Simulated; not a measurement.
Structure search for Ba2HfO4

The calculation used DFT PBE, scalar-relativistic, plane waves, PAW. Settings: cutoff 420 eV, Γ-centred meshes spaced at most about 0.3 Å⁻¹, and about 0.25 Å⁻¹ or finer for metals (2π included), Gaussian smearing. No spin polarisation.

Energies over the elements count from the elements' standard structures at the same level (O₂ as a molecule), with no fitted energy shifts.

All energies are static (0 K, no zero-point motion). Only the structures computed here compete, so a lower one can exist. Spin–orbit coupling, which can matter for Hf, is left out. Kohn–Sham gaps at this level usually fall short of measured ones.

Invented guesses and database cells were relaxed alike, and ends that match in structure were merged. ΔE counts from the first row. Coordination counts O atoms around Ba and Hf (those within 1.25 times the shortest such distance or 1.15 times the sum of covalent radii; a plus sign parts nearer from farther groups). The ends were matched against large subsets of the Crystallography Open Database and the Materials Project, so a missing match doesn't prove that a structure is unreported.

```tsv
#	reached from	type and space group	atoms	Å³/atom	coordination	ΔE (meV/atom)	gap on mesh (eV)	in databases
1	a Materials Project cell	K2NiF4, I4/mmm (No. 139)	7	17.0	Ba 1+8, Hf 6	0	3.49	Materials Project
2	random cell	Amm2 (No. 38)	7	29.4	Ba 6, Hf 2	1267	0.00	no match
3	random cell	P6/mmm (No. 191)	7	18.5	Ba 6, Hf 12	1874	0.00	no match
4	random cell	P6/mmm (No. 191)	7	27.9	Ba 1, Hf 6	1987	0.00	no match
```

The lowest: Space group I4/mmm (No. 139), tetragonal, a = 4.197 Å, c = 13.530 Å. Ba is surrounded by 1 O at 2.65 Å, 8 O at 2.90–2.97 Å and 4 Hf at 3.58 Å; Hf has 6 O at 2.10–2.12 Å and 8 Ba at 3.58 Å; O on a site of symmetry mmm is surrounded by 2 Hf at 2.10 Å and 4 Ba at 2.90 Å; O on a site of symmetry 4mm is surrounded by 1 Hf at 2.12 Å, 1 Ba at 2.65 Å, 4 Ba at 2.97 Å and 4 O at 2.98 Å. Its energy over the elements is −3.119 eV/atom. Whether it is stable depends on the other phases of the system, which aren't compared here. Materials Project cells can be hypothetical, and an observed structure of this formula, if there is one, may be missing.

```cif
data_structure
_symmetry_space_group_name_H-M 'P 1'
_symmetry_Int_Tables_number 1
_cell_length_a 7.3872
_cell_length_b 7.3872
_cell_length_c 7.3872
_cell_angle_alpha 146.990
_cell_angle_beta 146.990
_cell_angle_gamma 47.378
_cell_volume 119.18
loop_
_atom_site_label
_atom_site_type_symbol
_atom_site_fract_x
_atom_site_fract_y
_atom_site_fract_z
_atom_site_occupancy
Ba1 Ba 0.35243 0.35243 0.00000 1
Ba2 Ba 0.64757 0.64757 0.00000 1
Hf1 Hf 0.00000 0.00000 0.00000 1
O1 O 0.50000 0.00000 0.50000 1
O2 O 0.00000 0.50000 0.50000 1
O3 O 0.15666 0.15666 0.00000 1
O4 O 0.84334 0.84334 0.00000 1
```

The second: Space group Amm2 (No. 38), orthorhombic, a = 7.452 Å, b = 7.156 Å, c = 7.715 Å. Around Ba lie 2 O at 2.52–2.54 Å, 4 O at 2.75–2.84 Å, 1 Ba at 3.33 Å, 3 Ba at 3.83–3.87 Å and 2 Hf at 4.26 Å; Hf has 2 O at 1.82 Å, 2 O at 3.85 Å and 4 Ba at 4.26 Å; O on a site of symmetry mm2 is surrounded by 2 Ba at 2.54 Å and 2 Ba at 2.75 Å; around O on a site of symmetry m lie 1 Hf at 1.82 Å, 2 Ba at 2.84 Å and 1 O at 2.85 Å; 1 more site not described. Counting O atoms around Ba and Hf, the first has Ba 1+8, Hf 6 and the second has Ba 6, Hf 2. Shaken at random and relaxed again, row 1 came back. Cells without such a test can be saddle points.

```
Ba Hf O
1.0
     7.45211    0.00000    0.00000
     0.00000    3.57804    3.85745
     0.00000   -3.57804    3.85745
Ba Hf O
2 1 4
Direct
  0.50000 0.93758 0.47260
  0.50000 0.47260 0.93758
  0.00000 0.86511 0.86511
  0.50000 0.42193 0.42193
  0.80903 0.71877 0.71877
  0.19097 0.71877 0.71877
  0.50000 0.99261 0.99261
```

Some structure types and database cells were kept out of the candidates from the start, so a known form may be missing.
